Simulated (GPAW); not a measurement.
# ZnSe (Stilleite) (F-43m) in GPAW: settings compared

The runs below take ZnSe (Stilleite) through equation of state, band structure, with mBEEF, vdW-DF2, r2SCAN+D4, PBEsol, BLYP.

Everything below comes from runs of GPAW 26.7.0. Logs are shortened: lines on timing, memory, paths and dates and some standing lists are left out, and cuts for length are marked. The log counts tension as positive stress, the text compression.

**What was measured.**

“Alloy Disordering Effects on the Thermal Conductivity and Energy Gap Temperature Dependence of Cd1−xZnxSe Ternary Crystals Grown by the Bridgman Method”, 2023, pmc:10253836 reports, for a bulk crystal of ZnSe at 300 K: band gap 2.695 ± 0.003 eV (an exciton energy, a little under the gap).

The results are compared with them further down.

### Step 1. Starting point

Symmetry: F-43m, No. 216, cubic system. Conventional cell: a = 5.668 Å, b = 5.668 Å, c = 5.668 Å, α = 90.00°, β = 90.00°, γ = 90.00°. Se (site symmetry -43m) is surrounded by 4 Zn at 2.45 Å. Around Zn (site symmetry -43m) lie 4 Se at 2.45 Å.

### Step 2. Equation of state, mBEEF

run.py

```python
from ase import Atoms
from ase.eos import EquationOfState
from ase.io import Trajectory
from ase.units import GPa
from gpaw import GPAW, PW

atoms = Atoms(['Se', 'Zn'],
              cell=[[0.0, 2.8338, 2.8338],
                    [2.8338, 0.0, 2.8338],
                    [2.8338, 2.8338, 0.0]],
              scaled_positions=[[0.75, 0.75, 0.75],
                                [0.0, 0.0, 0.0]],
              pbc=True)

traj = Trajectory('eos.traj', 'w')
volumes, energies = [], []
for x in [0.94, 0.96, 0.98, 1.0, 1.02, 1.04, 1.06]:
    a = atoms.copy()
    a.set_cell(atoms.cell * x**(1 / 3), scale_atoms=True)
    calc = GPAW(mode=PW(600),
                xc='mBEEF',
                kpts={'size': (7, 7, 7), 'gamma': True},
                occupations={'name': 'fermi-dirac', 'width': 0.05},
                nbands=18,
                convergence={'density': 1e-05, 'energy': 1e-05},
                maxiter=150,
                txt=f'eos-{x:.2f}.txt')
    a.calc = calc
    energies.append(a.get_potential_energy(force_consistent=True))
    volumes.append(a.get_volume())
    p = -a.get_stress()[:3].mean() / GPa
    calc.write(f'eos-{x:.2f}.gpw')
    traj.write(a)
    print(f'{x:.2f} {volumes[-1]:10.4f} A^3 {energies[-1]:14.6f} eV {p:9.3f} GPa', flush=True)

v0, e0, B = EquationOfState(volumes, energies, eos='birchmurnaghan').fit()
print(f'V0 = {v0:.4f} A^3, E0 = {e0:.6f} eV, B0 = {B / GPa:.2f} GPa')
```

Potentials or basis: GPAW PAW data sets (gpaw-data 1.2.1), pw.

Launch:

```bash
$ OMP_NUM_THREADS=1 python run.py
```

The program printed:

```text
__  _  _
 | _ |_)|_||  |
 |__||  | ||/\| - 26.7.0

Input parameters:
  mode=PW(ecut=600.0),
  convergence={'density': 1e-05, 'energy': 1e-05},
  kpts=MonkhorstPack(size=(7, 7, 7), gamma=True),
  maxiter=150,
  nbands=18,
  occupations=Occupations(name='fermi-dirac', width=0.05),
  xc=XC(name='mBEEF')

Diagonalizing LCAO Hamiltonian
Converting LCAO to pw mode

                    Se

       Zn

Atoms  # Å, Bohr magnetons
|   | symbol |        x |        y |        z |    initial magnetic moments |
|---|--------|----------|----------|----------|-----------------------------|
| 0 |     Se | 4.193251 | 4.193251 | 4.193251 | ( 0.0000,  0.0000,  0.0000) |
| 1 |     Zn | 0.000000 | 0.000000 | 0.000000 | ( 0.0000,  0.0000,  0.0000) |

Unit cell  # Å
| periodic |        x |        y |        z |  lengths |    angles |
|----------|----------|----------|----------|----------|-----------|
|      yes | 0.000000 | 2.795501 | 2.795501 | 3.953435 | 60.000000 |
|      yes | 2.795501 | 0.000000 | 2.795501 | 3.953435 | 60.000000 |
|      yes | 2.795501 | 2.795501 | 0.000000 | 3.953435 | 60.000000 |

Number of symmetries: 24
Symmetry operations  # r_c * U_cc + t_c -> r_c
|    | kind |            matrix            |
|----|------|------------------------------|
|  0 |  E   |  1, 0, 0,  0, 1, 0,  0, 0, 1 |
|  1 |  σ   |  1, 0, 0,  0, 0, 1,  0, 1, 0 |
|  2 |  σ   |  1, 0,-1,  0, 1,-1,  0, 0,-1 |
|  3 |  C3  |  1, 0,-1,  0, 0,-1,  0, 1,-1 |
|  4 |  C3  |  1,-1, 0,  0,-1, 1,  0,-1, 0 |
|  5 |  σ   |  1,-1, 0,  0,-1, 0,  0,-1, 1 |
|  6 |  σ   |  0, 1, 0,  1, 0, 0,  0, 0, 1 |
|  7 |  C3  |  0, 1, 0,  0, 0, 1,  1, 0, 0 |
|  8 |  C2  |  0, 1,-1,  1, 0,-1,  0, 0,-1 |
|  9 |  S4  |  0, 1,-1,  0, 0,-1,  1, 0,-1 |
| 10 |  C3  |  0, 0, 1,  1, 0, 0,  0, 1, 0 |
| 11 |  σ   |  0, 0, 1,  0, 1, 0,  1, 0, 0 |
| 12 |  S4  |  0, 0,-1,  1, 0,-1,  0, 1,-1 |
| 13 |  C3  |  0, 0,-1,  0, 1,-1,  1, 0,-1 |
| 14 |  S4  |  0,-1, 1,  1,-1, 0,  0,-1, 0 |
| 15 |  C2  |  0,-1, 1,  0,-1, 0,  1,-1, 0 |
| 16 |  C3  |  0,-1, 0,  1,-1, 0,  0,-1, 1 |
| 17 |  S4  |  0,-1, 0,  0,-1, 1,  1,-1, 0 |
| 18 |  S4  | -1, 1, 0, -1, 0, 1, -1, 0, 0 |
| 19 |  C3  | -1, 1, 0, -1, 0, 0, -1, 0, 1 |
| 20 |  C3  | -1, 0, 1, -1, 1, 0, -1, 0, 0 |
| 21 |  S4  | -1, 0, 1, -1, 0, 0, -1, 1, 0 |
| 22 |  σ   | -1, 0, 0, -1, 1, 0, -1, 0, 1 |
| 23 |  C2  | -1, 0, 0, -1, 0, 1, -1, 1, 0 |

BZ-sampling:
  Number of BZ points: 343
  Number of IBZ points: 20

  Monkhorst-Pack size: [7, 7, 7]
  Monkhorst-Pack shift: [0, 0, 0]

K-points  # in reciprocal-cell coordinates
|     |                                coordinates |     weight |
|-----|--------------------------------------------|------------|
|   0 | (  0.00000000,   0.00000000,   0.00000000) | 0.00291545 |
|   1 | (  0.14285714,   0.14285714,   0.00000000) | 0.01749271 |
|   2 | (  0.14285714,   0.14285714,   0.14285714) | 0.02332362 |
|   3 | (  0.28571429,   0.14285714,   0.14285714) | 0.03498542 |
|   4 | (  0.28571429,   0.28571429,   0.00000000) | 0.01749271 |
|   5 | (  0.28571429,   0.28571429,   0.14285714) | 0.06997085 |
|   6 | (  0.28571429,   0.28571429,   0.28571429) | 0.02332362 |
|   7 | (  0.42857143,  -0.28571429,  -0.28571429) | 0.03498542 |
|   8 | (  0.42857143,   0.28571429,  -0.42857143) | 0.13994169 |
|   9 | (  0.42857143,   0.28571429,  -0.28571429) | 0.06997085 |
| ... |                                            |            |
|  19 | (  0.42857143,   0.42857143,   0.42857143) | 0.02332362 |

Plane wave coefficients: 1471
Cutoff: 600.0 eV

Spin-components: 1 (collinear spins)
Bands:           18
Projectors:      11
Spin-degeneracy: 2
Datatype:        complex128

Parallelization:
  kpt:    1
  domain: 1
  band:   1

Density:
  Valence electrons: 18.0
  Components: 1
  Grid points: [24 24 24]
  Charge: 0.0  # |e|

Potential:
  Grid points: [24 24 24]

species:
  Se:
    name:    Selenium
    Z:       34.0
    valence: 6
    core:    28
    charge:  0.0  # [|e|]
    compensation charges:
      type: gauss
      rc: 0.27  # [Å]
      lmax: 2
    cutoffs:
      filter: 1.77  # [Å]
      core: 2.67  # [Å]
    projectors
    | kind |    occ | energy [eV] | rcut [Å] |
    |------|--------|-------------|----------|
    |   4s |  2.000 |     -17.277 |    0.847 |
    |   4p |  4.000 |      -6.512 |    1.005 |
    |    s |        |       9.935 |    0.847 |
    |    p |        |      20.699 |    1.005 |
    |    d |        |       0.000 |    0.847 |

    Using partial waves for Se as LCAO basis

  Zn:
    name:    Zinc
    Z:       30.0
    valence: 12
    core:    18
    charge:  0.0  # [|e|]
    compensation charges:
      type: gauss
      rc: 0.37  # [Å]
      lmax: 2
    cutoffs:
      filter: 2.14  # [Å]
      core: 2.28  # [Å]
    projectors
    | kind |    occ | energy [eV] | rcut [Å] |
    |------|--------|-------------|----------|
    |   4s |  2.000 |      -5.977 |    1.286 |
    |   4p |  0.000 |      -1.117 |    1.270 |
    |   3d | 10.000 |     -10.142 |    1.180 |
    |    s |        |      21.234 |    1.286 |
    |    p |        |      26.095 |    1.270 |
    |    d |        |      17.070 |    1.180 |

    Using partial waves for Zn as LCAO basis

Reference energy: -114964.858784  # eV

eigensolver:
  PPCG
  Converge bands: occupied
  niter=2

density mixing:
  MSR1-Mixer
  Pratt-step length: 0.05
  Maximum mixing coefficient: 0.75
  Old densities: 10
  SVD Regularization: 0.005
  Good broyden scale: 1.0
  Trust region scale: 1.0
  Backstep threshold: 4.0
  History deletion threshold: 6.0
  Fourier metric: weight=20.0, sigma=0.015

occupation numbers:
  Fermi-Dirac:
    width: 0.0500  # eV

poisson solver:
  ecut: 4800.0  # eV

xc functional:
  name: mBEEF with 2 nearest neighbor stencil

convergence criteria:
[... 6 lines left out ...]
|iter     | |      energy | eigst |  dens |
|---------|-|-------------|-------|-------|
|iter:   1| | -148.253244 | -0.25 |       |
|iter:   2| | -141.491021 | -0.30 | -1.28 |
|iter:   3| | -142.555403 | -0.54 | -1.23 |
|iter:   4| | -141.522364 | -0.87 | -1.17 |
|iter:   5| | -141.501188 | -2.07 | -1.59 |
|iter:   6| | -141.500585 | -2.14 | -1.79 |
|iter:   7| | -141.499781 | -3.27 | -2.35 |
|iter:   8| | -141.499779 | -4.33 | -2.74 |
|iter:   9| | -141.499805c| -4.07 | -3.32 |
|iter:  10| | -141.499805c| -6.34 | -3.79 |
|iter:  11| | -141.499805c| -7.67c| -4.50 |
|iter:  12| | -141.499805c| -8.39c| -4.75 |
|iter:  13| | -141.499805c| -8.18c| -5.44c|

Converged in 13 steps
Energy contributions relative to reference atoms: (reference = -114964.858784)

Energy contributions:
  Kinetic:          48.990984
  Coulomb:         -43.003085
  Zero:             -0.127637
  External:          0.000000
  Xc:             -147.360068
  Entropy:          -0.000000
  Spinorbit:         0.000000
  ----------------------------
  Free energy:    -141.499805
  Extrapolated:   -141.499805

dipole moment: (-6.830228, -6.830228, -6.830228)  # |e|*Ang

Fermi level: 5.042
Eigenvalues  # (at kpt = [0.000, 0.000, 0.000])
| band index |      eig [eV] | occ [0-2] |
|------------|---------------|-----------|
|          0 |       -10.135 |     2.000 |
|          1 |        -3.041 |     2.000 |
|          2 |        -3.041 |     2.000 |
|          3 |        -3.041 |     2.000 |
|          4 |        -2.599 |     2.000 |
|          5 |        -2.599 |     2.000 |
[... 10 lines left out ...]
|         16 |        17.960 |     0.000 |
|         17 |        17.960 |     0.000 |

Gap: 2.215 eV
Transition (v -> c):
  (s=0, k=0, n=8, [0.00, 0.00, 0.00]) -> (s=0, k=0, n=9, [0.00, 0.00, 0.00])
No difference between direct/indirect transitions

Stress tensor  # eV/Ang^3
|         x |         y |         z |
|-----------|-----------|-----------|
| -0.023378 | -0.000000 | -0.000000 |
| -0.000000 | -0.023378 |  0.000000 |
| -0.000000 |  0.000000 | -0.023378 |

# Writing to eos-0.96.gpw (mode='')
```

Run time: 6.3 min. Hardware: 1 thread of Arm Neoverse V1, shared host; peak memory 0.66 GiB.

What came out:

```yaml
Equilibrium_volume: "23.09 Å³/atom (rough: see the caveat)"
Bulk_modulus: 61 GPa (rough)
```

Energy against volume, from the lowest point:
| volume (Å³/atom) | energy (meV/atom) |
| --- | --- |
| 21.391 | 27.07 |
| 21.846 | 13.87 |
| 22.301 | 5.28 |
| 22.757 | 0.83 |
| 23.212 | 0.00 |
| 23.667 | 2.50 |
| 24.122 | 8.00 |

Caveat: the PAW data sets were made with another functional, which shifts forces and pressure a little.

### Step 3. Band structure, vdW-DF2, spin-orbit coupling, no magnetisation

run.py

```python
import numpy as np
from ase.dft.bandgap import bandgap
from ase.io import write
from ase.spacegroup import crystal
from gpaw import GPAW, PW
from gpaw.spinorbit import soc_eigenstates

# Se 4c
# Zn 4a
atoms = crystal(['Se', 'Zn'],
                basis=[[0.25, 0.25, 0.25],
                       [0.0, 0.0, 0.0]],
                spacegroup=216, setting=1,  # F-43m
                cellpar=[5.6676, 5.6676, 5.6676, 90.0, 90.0, 90.0],
                primitive_cell=True)

calc = GPAW(mode=PW(600),
            xc={'name': 'vdW-DF2', 'backend': 'libvdwxc'},
            kpts={'size': (7, 7, 7), 'gamma': True},
            occupations={'name': 'fermi-dirac', 'width': 0.05},
            nbands=18,
            convergence={'density': 1e-05, 'energy': 1e-05},
            maxiter=150,
            txt='gpaw.txt')
atoms.calc = calc
energy = atoms.get_potential_energy()
forces = atoms.get_forces()
calc.write('gs.gpw')
write('result.traj', atoms)
print(f'Energy: {energy:.6f} eV')
print('Forces (eV/A):')
print(forces.round(4))
print('Fermi level:', round(calc.get_fermi_level(), 4), 'eV')
print(f'Gap: {bandgap(calc)[0]:.4f} eV, direct: {bandgap(calc, direct=True)[0]:.4f} eV')

path = atoms.cell.bandpath('GXWKGLUWLK,UX', npoints=60, eps=1e-4)
bs_calc = calc.fixed_density(kpts=path, symmetry='off', nbands=29,
                             convergence={'bands': 'CBM+6.0', 'eigenstates': 1e-6}, txt='bands.txt')
bs = bs_calc.band_structure()
bs.write('bs.json')
print(f'Gap on the path: {bandgap(bs_calc)[0]:.4f} eV')

soc = soc_eigenstates(bs_calc, theta=0, phi=0)
np.savetxt('soc_bands.dat', soc.eigenvalues(), fmt='%.4f')
mesh = soc_eigenstates('gs.gpw', theta=0, phi=0)
np.savetxt('soc_mesh.dat', mesh.eigenvalues(), fmt='%.4f')
print('Fermi level with spin-orbit coupling:', round(mesh.fermi_level, 4), 'eV')
```

Potentials or basis: GPAW PAW data sets (gpaw-data 1.2.1), pw.

Launch:

```bash
$ OMP_NUM_THREADS=1 python run.py
```

It took 45 s on 1 thread of Arm Neoverse V1, shared host; peak memory 0.28 GiB.

Results (log left out):

```
Free energy             : -139.3293 eV
Band gap on the k mesh  : 1.04 eV, direct
Band gap along the path : 1.04 eV, direct
```

Levels at the corners of the path, in eV from the valence-band top:
```csv
point,band 16,band 17,band 18,band 19,band 20,band 21
Γ,0.00,0.00,0.00,1.04,1.04,5.67
X,-2.36,-2.18,-2.18,2.90,2.90,3.31
W,-2.80,-2.72,-2.70,5.21,5.38,5.44
K,-3.12,-1.88,-1.88,3.47,3.47,5.39
Γ,0.00,0.00,0.00,1.04,1.04,5.67
L,-1.11,-0.86,-0.86,2.36,2.36,6.30
U,-3.12,-1.88,-1.88,3.47,3.47,5.39
W,-2.80,-2.72,-2.70,5.21,5.38,5.44
L,-1.11,-0.86,-0.86,2.36,2.36,6.30
K,-3.12,-1.88,-1.88,3.47,3.47,5.39
U,-3.12,-1.88,-1.88,3.47,3.47,5.39
X,-2.36,-2.18,-2.18,2.90,2.90,3.31
```

Caveat: spin-orbit coupling was added after a scalar SCF, so levels and gaps hold it while energy, forces, pressure and moments don't; this program's spin-orbit splittings come out too wide for heavy elements; the PAW data sets were made with another functional, which shifts forces and pressure a little.

[end of part 1 of 3]
